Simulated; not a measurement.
CuBiSCl₂: reading a single point

```
Bi Cl Cu S
1.0
     4.00603    0.00000    0.00000
     2.00302   -6.45265    0.00000
     0.00000    0.00000   -8.67721
Bi Cl Cu S
2 4 2 2
Direct
  0.29970 0.40060 0.75000
  0.70030 0.59940 0.25000
  0.35239 0.29522 0.43825
  0.64761 0.70478 0.93825
  0.64761 0.70478 0.56175
  0.35239 0.29522 0.06175
  0.00000 0.00000 0.50000
  0.00000 0.00000 0.00000
  0.93727 0.12546 0.75000
  0.06273 0.87454 0.25000
```

Method: PBE, no spin polarisation; PAW, plane waves to 420 eV, 7×7×3 Γ-centred mesh, fermi-dirac occupations (width 0.0309 eV), atoms fixed.

(1) Describe some of the short contacts.

(2) What is the formation energy?

(3) Metal or insulator? Give the gap.

(4) What is the character of the valence top and the conduction bottom?

(5) What does the stress say?

(6) Which atom feels the largest force, and which way?

(7) Give the Bader charges.

Origin: a database entry at a rescaled volume. Caveats: no spin-orbit coupling, which can shift this gap by tenths of an eV.

Results:

(1) Cu–S at 2.32 Å: least valence density 0.48 e/Å³ and ELF 0.23 there. Bi–S at 2.68 Å: least valence density 0.42 e/Å³ and ELF 0.47 there. Bi–Cl at 2.79 Å: least valence density 0.29 e/Å³ and ELF 0.28 there. Both are smooth PAW fields, read partly inside the augmentation spheres.

(2) -0.59 eV an atom against the elements' usual phases (free molecules for gases, crystals otherwise, with no correction for O₂ or N₂), so it is bound against them; other compounds may still compete. Relaxing would lower it.

(3) The gap is 0.55 eV, direct at the points sampled.

(4) Within 0.7 eV of the edges, the states project mainly on Cu d (66 %) and Cl p (13 %) below the gap and on Bi p (63 %) and S p (14 %) above it.

(5) The pressure is 0.1 GPa (compression positive), so with the atoms held at these fractions the cell is close to zero pressure. The principal stresses -1.8, 1.0, 1.2 GPa differ, so its shape would change too.

(6) The largest is on Bi1 (and as large on other atoms): 0.28 eV/Å, components (0.00, -0.28, 0.00). It makes 132° with the line to a nearest neighbour, S9 at 2.68 Å.

(7) Bader charges in e: Cu +0.58, Bi +1.44, S -0.76, Cl -0.63. In the mean Bi gives up most and S takes most.

The run behind this (10 atoms in its input) took 1.8 min (wall time) on one thread (processor not recorded). The program was a development build.
